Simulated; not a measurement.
Input and command of a calculation (plane waves; scalar-relativistic PAW potentials unless the input names others):

```yaml
crystal:
  lattice:
    - [3.1986884633, 0.0, 0.0]
    - [-1.5993442317, 2.770145468, 0.0]
    - [0.0, 0.0, 5.334964727]
  atoms:
    - { symbol: Li, position: [0.6666666667, 0.3333333333, 0.3834557817] }
    - { symbol: Li, position: [0.3333333333, 0.6666666667, 0.6165442183] }
    - { symbol: Hf, position: [0.0, 0.0, 0.0] }
    - { symbol: "N", position: [0.6666666667, 0.3333333333, 0.7765643184] }
    - { symbol: "N", position: [0.3333333333, 0.6666666667, 0.2234356816] }
basis:
  ecutwfc: 420
kpoints:
  mp_grid: { grid: [12, 12, 6] }
hamiltonian:
  xc: lda
  hubbard: { sites: [{ species: "N", l: f, u_eff: 30.0 }] }
scf:
  occupations: { method: gaussian, width: 0.02 }
  max_iter: 50
output:
  forces: true
  eigenvalues: true
  stress: true
```

```bash
dft run input.yaml --threads 1 --pin off --max-ram 2560MiB --backend cpu --events-out ev --progress --plain --runs-dir out
```

Question: What is wrong with this input?

Answer: The program refuses it, because of a U on a shell that isn't there (hamiltonian.hubbard: not typed → {"sites": [{"species": "N", "l": "f", "u_eff": 30.0}]}). Without that key it is accepted.

Abridged log:
```
Error: inconsistent input (hamiltonian.hubbard.sites[].l, hamiltonian.hubbard.sites[].shell): the file of N doesn't list 4f, and it can't be added: PBE doesn't bind the shell 4f of the free atom, whose level lies at +1.14 eV. Type an atom or ion with it (hamiltonian.pseudopotentials.projection_atoms), take another file or name another shell
```